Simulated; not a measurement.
SnS:

```
CELL_PARAMETERS angstrom
0.00000 2.90000 2.90000
2.90000 0.00000 2.90000
2.90000 2.90000 0.00000
ATOMIC_POSITIONS crystal
Sn 0.50000 0.50000 0.50000
S 0.00000 0.00000 0.00000
```

Measurements of this composition are mostly on another form, of space group No. 62.

* Program: an electronic-structure code
* Task: relaxation of cell and atoms
* Functional: HSE06
* Potentials or basis: built-in PAW
* Cutoff: 420 eV (not typed: the program's choice for these potentials)
* k mesh: 4 × 4 × 4
* Occupations: fermi-dirac, width 0.05 eV
* Spin: no spin polarisation

At the start: volume 24.39 Å³/atom.

Task: Where does the relaxation end?

Result: It ends after 4 steps and the volume is 23.71 Å³/atom (-2.8 %); space group Fm-3m (No. 225, to 0.05 Å).

The path:
| step | energy change (eV) | largest force (eV/Å) | volume (Å³) |
| --- | --- | --- | --- |
| 1 | 0.0000 | 0.0000 | 48.78 |
| 2 | -0.0055 | 0.0000 | 46.66 |
| 3 | -0.0075 | 0.0000 | 47.42 |
| 4 | -0.0073 | 0.0000 | 47.42 |

Final structure:
```
Sn S
1.0
     0.00000    2.87293    2.87293
     2.87293    0.00000    2.87293
     2.87293    2.87293    0.00000
Sn S
1 1
Direct
  0.50000 0.50000 0.50000
  0.00000 0.00000 0.00000
```

Caveat: the k mesh is coarse (spacing up to 0.47 Å⁻¹), so the values aren't converged, least of all with exact exchange; the plane-wave basis is chosen anew once the cell has moved, so the energies of steps on either side of that aren't comparable; the PAW data sets come from PBE, with cores solved anew for the run's functional, which leaves a small shift of forces and pressure.

The HSE06 cell relaxation behind this (2 atoms in its input) took 86 s of wall time on one NVIDIA H100 GPU, with 2 threads of AMD EPYC 7R13 (Zen 3). The host was shared, so the time is rough. The program was a development build.
